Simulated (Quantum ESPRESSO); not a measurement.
# YbAs (Fm-3m) in Quantum ESPRESSO: phonons with PBE

Aim: the phonons of YbAs with PBE.

All numbers are computed with Quantum ESPRESSO 7.5; they aren't measurements. Logs are shortened: lines on timing, memory, paths and dates and some standing lists are left out, and cuts for length are marked.

### Step 1. Starting point

The structure is cubic, space group Fm-3m (No. 225). The conventional cell has a = 5.698 Å, b = 5.698 Å, c = 5.698 Å, α = 90.00°, β = 90.00°, γ = 90.00°. Around Yb (site symmetry m-3m) lie 6 As at 2.85 Å. Around As (site symmetry m-3m) lie 6 Yb at 2.85 Å.

### Step 2. Phonons, PBE, collinear spin, ferromagnetic start

pw.in reads:

```
&CONTROL
  calculation = 'scf'
  prefix = 'pwscf'
  outdir = './tmp'
  pseudo_dir = './pseudo'
  tprnfor = .true.
  tstress = .true.
  disk_io = 'low'
/
&SYSTEM
  ibrav = 0
  nat = 2
  ntyp = 2
  ecutwfc = 55
  ecutrho = 440
  nbnd = 25
  occupations = 'smearing'
  smearing = 'mv'
  degauss = 0.00999582
  nspin = 2
  starting_magnetization(1) = 0.0417
  starting_magnetization(2) = 0
/
&ELECTRONS
  conv_thr = 4d-10
  electron_maxstep = 120
  mixing_beta = 0.3
/
ATOMIC_SPECIES
Yb   173.0540 Yb.paw.z_24.atompaw.wentzcovitch.v1.2.upf
As    74.9216 As.pbe-n-rrkjus_psl.0.2.UPF
CELL_PARAMETERS angstrom
   0.0000000000    2.8490000000    2.8490000000
   2.8490000000    0.0000000000    2.8490000000
   2.8490000000    2.8490000000    0.0000000000
ATOMIC_POSITIONS crystal
Yb     0.0000000000    0.0000000000    0.0000000000
As     0.5000000000    0.5000000000    0.5000000000
K_POINTS automatic
7 7 7 0 0 0
```

relax.in reads:

```
&CONTROL
  calculation = 'vc-relax'
  prefix = 'pwscf'
  outdir = './tmp'
  pseudo_dir = './pseudo'
  tprnfor = .true.
  tstress = .true.
  disk_io = 'low'
  nstep = 40
  forc_conv_thr = 0.0001
  etot_conv_thr = 1d-06
/
&SYSTEM
  ibrav = 0
  nat = 2
  ntyp = 2
  ecutwfc = 55
  ecutrho = 440
  nbnd = 25
  occupations = 'smearing'
  smearing = 'mv'
  degauss = 0.00999582
  nspin = 2
  starting_magnetization(1) = 0.0417
  starting_magnetization(2) = 0
/
&ELECTRONS
  conv_thr = 4d-10
  electron_maxstep = 120
  mixing_beta = 0.3
/
&IONS
  ion_dynamics = 'bfgs'
/
&CELL
  cell_dynamics = 'bfgs'
  press = 0
  press_conv_thr = 0.2
/
ATOMIC_SPECIES
Yb   173.0540 Yb.paw.z_24.atompaw.wentzcovitch.v1.2.upf
As    74.9216 As.pbe-n-rrkjus_psl.0.2.UPF
CELL_PARAMETERS angstrom
   0.0000000000    2.8490000000    2.8490000000
   2.8490000000    0.0000000000    2.8490000000
   2.8490000000    2.8490000000    0.0000000000
ATOMIC_POSITIONS crystal
Yb     0.0000000000    0.0000000000    0.0000000000
As     0.5000000000    0.5000000000    0.5000000000
K_POINTS automatic
7 7 7 0 0 0
```

scf2.in reads:

```
&CONTROL
  calculation = 'scf'
  prefix = 'pwscf'
  outdir = './tmp'
  pseudo_dir = './pseudo'
  tprnfor = .true.
  tstress = .true.
  disk_io = 'low'
/
&SYSTEM
  ibrav = 0
  nat = 2
  ntyp = 2
  ecutwfc = 55
  ecutrho = 440
  nbnd = 25
  occupations = 'smearing'
  smearing = 'mv'
  degauss = 0.00999582
  nspin = 2
  starting_magnetization(1) = 0.0417
  starting_magnetization(2) = 0
/
&ELECTRONS
  conv_thr = 1d-13
  electron_maxstep = 120
  mixing_beta = 0.3
  startingpot = 'file'
  startingwfc = 'file'
/
ATOMIC_SPECIES
Yb   173.0540 Yb.paw.z_24.atompaw.wentzcovitch.v1.2.upf
As    74.9216 As.pbe-n-rrkjus_psl.0.2.UPF
CELL_PARAMETERS angstrom
   0.0000000000    2.8921548425    2.8921548425
   2.8921548425    0.0000000000    2.8921548425
   2.8921548425    2.8921548425    0.0000000000
ATOMIC_POSITIONS crystal
Yb     0.0000000000    0.0000000000    0.0000000000
As     0.5000000000    0.5000000000    0.5000000000
K_POINTS automatic
7 7 7 0 0 0
```

ph.in reads:

```
phonons of YbAs
&INPUTPH
  prefix = 'pwscf'
  outdir = './tmp'
  tr2_ph = 1d-16
  fildyn = 'dyn'
  niter_ph = 60
  alpha_mix(1) = 0.4
/
0.0000000000 0.0000000000 0.0000000000
```

dynmat.in reads:

```
&INPUT
  fildyn = 'dyn'
  asr = 'crystal'
  filout = 'dynmat.disp'
  fileig = 'dynmat.eig'
/
```

Potentials or basis: SSSP 1.3 efficiency PBE.

The run is started by

```
OMP_NUM_THREADS=1 pw.x -in pw.in > pw.out
OMP_NUM_THREADS=1 pw.x -in relax.in > relax.out
OMP_NUM_THREADS=1 pw.x -in scf2.in > scf2.out
OMP_NUM_THREADS=1 ph.x -in ph.in > ph.out
OMP_NUM_THREADS=1 dynmat.x -in dynmat.in > dynmat.out
```

pw.out:

```text
This program is part of the open-source Quantum ESPRESSO suite
     for quantum simulation of materials; please cite
         "P. Giannozzi et al., J. Phys.:Condens. Matter 21 395502 (2009);
         "P. Giannozzi et al., J. Phys.:Condens. Matter 29 465901 (2017);
         "P. Giannozzi et al., J. Chem. Phys. 152 154105 (2020);
     in publications or presentations arising from this work. More details at

     file Yb.paw.z_24.atompaw.wentzcovitch.v1.2.upf: wavefunction(s)  6S 0P 5D 0D 4F 0F renormalized
     Message from routine setup:
     using ibrav=0 with symmetry is DISCOURAGED, use correct ibrav instead

     G-vector sticks info
     --------------------
     sticks:   dense  smooth     PW     G-vecs:    dense   smooth      PW
     Sum        1765     871    253                48767    17153    2741

     Using Slab Decomposition

     bravais-lattice index     =            0
     lattice parameter (alat)  =       7.6139  a.u.
     unit-cell volume          =     312.1073 (a.u.)^3
     number of atoms/cell      =            2
     number of atomic types    =            2
     number of electrons       =        29.00
     number of Kohn-Sham states=           25
     kinetic-energy cutoff     =      55.0000  Ry
     charge density cutoff     =     440.0000  Ry
     scf convergence threshold =      4.0E-10
     mixing beta               =       0.3000
     number of iterations used =            8  plain     mixing
     Exchange-correlation= PBE
                           (   1   4   3   4   0   0   0)

     celldm(1)=   7.613885  celldm(2)=   0.000000  celldm(3)=   0.000000
     celldm(4)=   0.000000  celldm(5)=   0.000000  celldm(6)=   0.000000

     crystal axes: (cart. coord. in units of alat)
               a(1) = (   0.000000   0.707107   0.707107 )
               a(2) = (   0.707107   0.000000   0.707107 )
               a(3) = (   0.707107   0.707107   0.000000 )

     reciprocal axes: (cart. coord. in units 2 pi/alat)
               b(1) = ( -0.707107  0.707107  0.707107 )
               b(2) = (  0.707107 -0.707107  0.707107 )
               b(3) = (  0.707107  0.707107 -0.707107 )

     PseudoPot. # 1 for Yb read from file:
     Yb.paw.z_24.atompaw.wentzcovitch.v1.2.upf
     Pseudo is Projector augmented-wave + core cor, Zval = 24.0
     Generated using ATOMPAW code
     Shape of augmentation charge: BESSEL
     Using radial grid of 1117 points,  8 beta functions with:
                l(1) =   0
                l(2) =   0
                l(3) =   1
                l(4) =   1
                l(5) =   2
                l(6) =   2
                l(7) =   3
                l(8) =   3
     Q(r) pseudized with 0 coefficients

     PseudoPot. # 2 for As read from file:
     As.pbe-n-rrkjus_psl.0.2.UPF
     Pseudo is Ultrasoft + core correction, Zval =  5.0
     Generated using "atomic" code by A. Dal Corso  v.5.0.99 svn rev. 10869
     Using radial grid of 1209 points,  4 beta functions with:
                l(1) =   0
                l(2) =   0
                l(3) =   1
                l(4) =   1
     Q(r) pseudized with 0 coefficients

     atomic species   valence    mass     pseudopotential
     Yb               24.00   173.05400     Yb( 1.00)
     As                5.00    74.92160     As( 1.00)

     Starting magnetic structure
     atomic species   magnetization
     Yb              0.042
     As              0.000

     48 Sym. Ops., with inversion, found

   Cartesian axes

     site n.     atom                  positions (alat units)
         1        Yb     tau(   1) = (   0.0000000   0.0000000   0.0000000  )
         2        As     tau(   2) = (   0.7071068   0.7071068   0.7071068  )

     number of k points=    20  Marzari-Vanderbilt smearing, width (Ry)=  0.0100
                       cart. coord. in units 2pi/alat
        k(    1) = (   0.0000000   0.0000000   0.0000000), wk =   0.0029155
        k(    2) = (   0.1010153   0.1010153  -0.1010153), wk =   0.0233236
        k(    3) = (   0.2020305   0.2020305  -0.2020305), wk =   0.0233236
        k(    4) = (   0.3030458   0.3030458  -0.3030458), wk =   0.0233236
        k(    5) = (   0.2020305  -0.0000000   0.0000000), wk =   0.0174927
        k(    6) = (   0.3030458   0.1010153  -0.1010153), wk =   0.0699708
[... 12 lines left out ...]
        k(   19) = (  -0.1010153  -0.5050763   0.7071068), wk =   0.0699708
        k(   20) = (   0.0000000  -0.4040610   0.6060915), wk =   0.0699708

     Dense  grid:    48767 G-vectors     FFT dimensions: (  54,  54,  54)

     Smooth grid:    17153 G-vectors     FFT dimensions: (  36,  36,  36)

     Generating pointlists ...
     new r_m :   0.2917 (alat units)  2.2208 (a.u.) for type    1
     new r_m :   0.2917 (alat units)  2.2208 (a.u.) for type    2

     Initial potential from superposition of free atoms

     starting charge      28.9958, renormalised to      29.0000
     Starting wfcs are   36 randomized atomic wfcs

     Self-consistent Calculation

     iteration #  1     ecut=    55.00 Ry     beta= 0.30
     Davidson diagonalization with overlap
     ethr =  1.00E-02,  avg # of iterations =  6.5

     total energy              =   -1029.28583322 Ry
     estimated scf accuracy    <       0.31023419 Ry

     total magnetization       =     0.01 Bohr mag/cell
     absolute magnetization    =     0.05 Bohr mag/cell
[... 28 lines left out ...]
     total magnetization       =     0.37 Bohr mag/cell
     absolute magnetization    =     0.37 Bohr mag/cell

     iteration #  5     ecut=    55.00 Ry     beta= 0.30
     Davidson diagonalization with overlap
     ethr =  6.86E-05,  avg # of iterations =  2.1
     Minimization algorithm failed to find Fermi energy: reverting to bisection
     Possible cause: smearing is larger than the electronic band-gap.

     total energy              =   -1029.47243473 Ry
     estimated scf accuracy    <       0.01465131 Ry

     total magnetization       =     0.15 Bohr mag/cell
     absolute magnetization    =     0.15 Bohr mag/cell

     iteration #  6     ecut=    55.00 Ry     beta= 0.30
     Davidson diagonalization with overlap
     ethr =  5.05E-05,  avg # of iterations =  1.0
[... 14 lines left out ...]
     total magnetization       =     0.19 Bohr mag/cell
     absolute magnetization    =     0.19 Bohr mag/cell

     iteration #  8     ecut=    55.00 Ry     beta= 0.30
     Davidson diagonalization with overlap
     ethr =  2.25E-05,  avg # of iterations =  1.1
     Minimization algorithm failed to find Fermi energy: reverting to bisection
     Possible cause: smearing is larger than the electronic band-gap.

     total energy              =   -1029.47160750 Ry
     estimated scf accuracy    <       0.00067425 Ry

     total magnetization       =     0.29 Bohr mag/cell
     absolute magnetization    =     0.29 Bohr mag/cell

     iteration #  9     ecut=    55.00 Ry     beta= 0.30
     Davidson diagonalization with overlap
     ethr =  2.32E-06,  avg # of iterations =  1.5
[... 174 lines left out ...]
     total magnetization       =     0.19 Bohr mag/cell
     absolute magnetization    =     0.19 Bohr mag/cell

     iteration # 27     ecut=    55.00 Ry     beta= 0.30
     Davidson diagonalization with overlap
     ethr =  6.41E-11,  avg # of iterations =  1.3

     Magnetic moment per site  (integrated on atomic sphere of radius R)
     atom   1 (R=0.292)  charge= 21.7189  magn=  0.1795
     atom   2 (R=0.292)  charge=  3.7542  magn=  0.0062

     End of self-consistent calculation

 ------ SPIN UP ------------

          k = 0.0000 0.0000 0.0000 (  2109 PWs)   bands (ev):

   -39.9399 -12.0398 -12.0398 -12.0398   0.5154  10.6571  10.6571  10.6571
    10.8527  11.0736  11.0736  11.0736  12.9336  12.9336  12.9336  14.1547
    14.1547  14.1547  15.1749  15.1749  15.6233  20.4048  27.4329  27.4330
    27.4334

          k = 0.1010 0.1010-0.1010 (  2133 PWs)   bands (ev):

   -39.9390 -12.0773 -12.0429 -12.0429   0.7648  10.2861  10.6210  10.6210
    10.8573  11.0580  11.0580  11.0741  11.6019  12.1001  12.1001  14.4810
    14.6037  14.6037  16.3639  16.3639  17.1356  21.2914  24.4685  25.5167
    25.5167
[... 92 lines left out ...]
          k =-0.0000-0.6061 0.6061 (  2159 PWs)   bands (ev):

   -39.9331 -12.1858 -12.1188 -12.0964   1.8142   9.0631   9.9016  10.4528
    10.9236  10.9864  11.0114  11.0154  11.0173  11.1321  11.5575  12.9479
    16.3201  17.0913  17.9250  18.0473  19.1185  22.5443  24.3204  25.5397
    25.7873

          k = 0.4041 0.2020 0.0000 (  2136 PWs)   bands (ev):

   -39.9352 -12.1642 -12.0931 -12.0640   1.6691   8.5106  10.2425  10.3191
    10.8897  11.0046  11.0245  11.0255  11.0486  11.1689  11.2734  14.2517
    16.3179  17.1982  17.1990  18.2950  19.8385  21.9110  22.3831  24.0312
    25.3409

          k =-0.2020-0.4041 0.6061 (  2153 PWs)   bands (ev):

   -39.9339 -12.1884 -12.1113 -12.0753   2.0077   8.1802   9.7563  10.1467
    10.9085  10.9862  11.0013  11.0025  11.0293  11.0369  11.1673  15.1272
    16.3239  17.1793  18.0453  18.7044  19.8692  21.8858  22.4079  23.5486
    25.7737
[... 8 lines left out ...]
          k = 0.0000-0.4041 0.6061 (  2168 PWs)   bands (ev):

   -39.9332 -12.1549 -12.1515 -12.0947   1.9959   8.9295   9.3642   9.9917
    10.9215  10.9859  10.9876  11.0104  11.0208  11.0324  11.1846  14.8862
    16.2898  16.6724  18.0750  18.3780  20.7067  22.2998  22.5606  23.7570
    25.4491

 ------ SPIN DOWN ----------

          k = 0.0000 0.0000 0.0000 (  2109 PWs)   bands (ev):

   -39.8646 -11.9874 -11.9874 -11.9874   0.5234  10.7764  10.7764  10.7764
    11.1375  11.1375  11.1375  11.2125  12.9726  12.9726  12.9726  14.1719
    14.1719  14.1719  15.1813  15.1813  15.6301  20.4140  27.4624  27.4627
    27.4628

          k = 0.1010 0.1010-0.1010 (  2133 PWs)   bands (ev):

   -39.8636 -12.0251 -11.9905 -11.9905   0.7732  10.3518  10.7266  10.7266
    11.1216  11.1216  11.1380  11.2142  11.6946  12.1500  12.1500  14.4995
    14.6212  14.6212  16.3739  16.3739  17.1444  21.3019  24.4868  25.5369
    25.5369
[... 92 lines left out ...]
          k =-0.0000-0.6061 0.6061 (  2159 PWs)   bands (ev):

   -39.8577 -12.1343 -12.0668 -12.0443   1.8219   9.0732   9.9214  10.4994
    11.0806  11.1259  11.1285  11.1334  11.2140  11.2903  11.6190  12.9649
    16.3337  17.0992  17.9543  18.0759  19.1265  22.5514  24.3390  25.5496
    25.7997

          k = 0.4041 0.2020 0.0000 (  2136 PWs)   bands (ev):

   -39.8598 -12.1127 -12.0410 -12.0117   1.6781   8.5202  10.2770  10.3485
    11.0836  11.1015  11.1293  11.1727  11.1916  11.3376  11.3656  14.2700
    16.3265  17.2208  17.2223  18.3060  19.8521  21.9210  22.4020  24.0419
    25.3583

          k =-0.2020-0.4041 0.6061 (  2153 PWs)   bands (ev):

   -39.8585 -12.1371 -12.0593 -12.0230   2.0168   8.1894   9.7681  10.1614
    11.0777  11.0889  11.1309  11.1395  11.1511  11.2407  11.2895  15.1442
    16.3416  17.1959  18.0669  18.7197  19.8823  21.8975  22.4221  23.5619
    25.7900
[... 8 lines left out ...]
          k = 0.0000-0.4041 0.6061 (  2168 PWs)   bands (ev):

   -39.8578 -12.1032 -12.0998 -12.0426   2.0044   8.9396   9.3750  10.0060
    11.0825  11.0888  11.1312  11.1334  11.1569  11.2502  11.2899  14.9022
    16.3097  16.6841  18.1043  18.3866  20.7202  22.3146  22.5745  23.7715
    25.4618

     the Fermi energy is    11.3634 ev

!    total energy              =   -1029.47189205 Ry
     estimated scf accuracy    <          2.6E-10 Ry
     smearing contrib. (-TS)   =       0.00781573 Ry
     internal energy E=F+TS    =   -1029.47970778 Ry

     The total energy is F=E-TS. E is the sum of the following terms:
     one-electron contribution =    -394.92664435 Ry
     hartree contribution      =     180.03771888 Ry
     xc contribution           =     -47.62645153 Ry
     ewald contribution        =    -280.19441092 Ry
     one-center paw contrib.   =    -486.76991986 Ry

     total magnetization       =     0.19 Bohr mag/cell
     absolute magnetization    =     0.19 Bohr mag/cell

     convergence has been achieved in  27 iterations

     Forces acting on atoms (cartesian axes, Ry/au):

     atom    1 type  1   force =     0.00000000   -0.00000000    0.00000000
     atom    2 type  2   force =    -0.00000000    0.00000000    0.00000000

     Total force =     0.000000     Total SCF correction =     0.000000

     Computing stress (Cartesian axis) and pressure

          total   stress  (Ry/bohr**3)                   (kbar)     P=       29.06
   0.00019756  -0.00000000  -0.00000000           29.06       -0.00       -0.00
  -0.00000000   0.00019756  -0.00000000           -0.00       29.06       -0.00
  -0.00000000   0.00000000   0.00019756           -0.00        0.00       29.06

=------------------------------------------------------------------------------=
   JOB DONE.
=------------------------------------------------------------------------------=
```

Wall time 35 min (1 thread of Arm Neoverse V2, shared host); peak memory 0.58 GiB.

Results:

```yaml
Free_energy: -14006.6990 eV
Relaxed_volume: 24.19 Å³/atom
Relaxed_cell: a = 4.090 Å, b = 4.090 Å, c = 4.090 Å, α = 60.00°, β = 60.00°, γ = 60.00°
Space_group_after_relaxing_to_0.05_Å: Fm-3m (No. 225)
Pressure_after_relaxing: 0.0 GPa
Band_gap_on_the_k_mesh: none (metal or under the smearing width)
Net_moment: 0.21 μB per cell
Absolute_moment: 0.21 μB per cell
Site_moments: Yb +0.20; As +0.01 μB
Valence_electrons_inside_the_program's_atomic_spheres: Yb 21.72; As 3.75
Highest_phonon_frequency_at_Γ: 166 cm⁻¹
```

Step by step:
```tsv
step	energy change (eV)	largest force (eV/Å)	pressure (GPa)	volume (Å³)
1	0.0000	0.0000	2.91	46.25
2	-0.0106	0.0000	1.95	46.94
3	-0.0174	0.0000	0.87	47.70
4	-0.0193	0.0000	0.05	48.34
5	-0.0193	0.0000	0.00	48.38
```

Final structure:
```
Yb As
1.0
     0.00000    2.89215    2.89215
     2.89215    0.00000    2.89215
     2.89215    2.89215    0.00000
Yb As
1 1
Direct
  0.00000 0.00000 0.00000
  0.50000 0.50000 0.50000
```

Levels at points of the mesh, in eV from the Fermi level:
Spin up:
```csv
k point,band 13,band 14,band 15,band 16,band 17,band 18
"(0.00, 0.00, 0.00)",1.47,1.47,1.47,2.84,2.84,2.84
```
Spin down:
```
           k point  band 12  band 13  band 14  band 15  band 16  band 17
(0.00, 0.00, 0.00)    -0.14     1.51     1.51     1.51     2.86     2.86
```

Phonon frequencies in cm⁻¹ (negative: imaginary):
```csv
q point,frequencies
"(0.000, 0.000, 0.000)",-7 -7 -7 166 166 166
```

Optical modes at Γ, degenerate ones joined:
| cm⁻¹ | components | symmetry | active in |
| --- | --- | --- | --- |
| 166 | 3 | T1u | IR |

Caveat: the mesh is thin for the phonons of a metal; spin-orbit coupling is left out, which moves the levels of the heavy elements; without U or exact exchange the f levels are misplaced, which can shift volumes. The state reached can hang on the start; a lower one may exist.
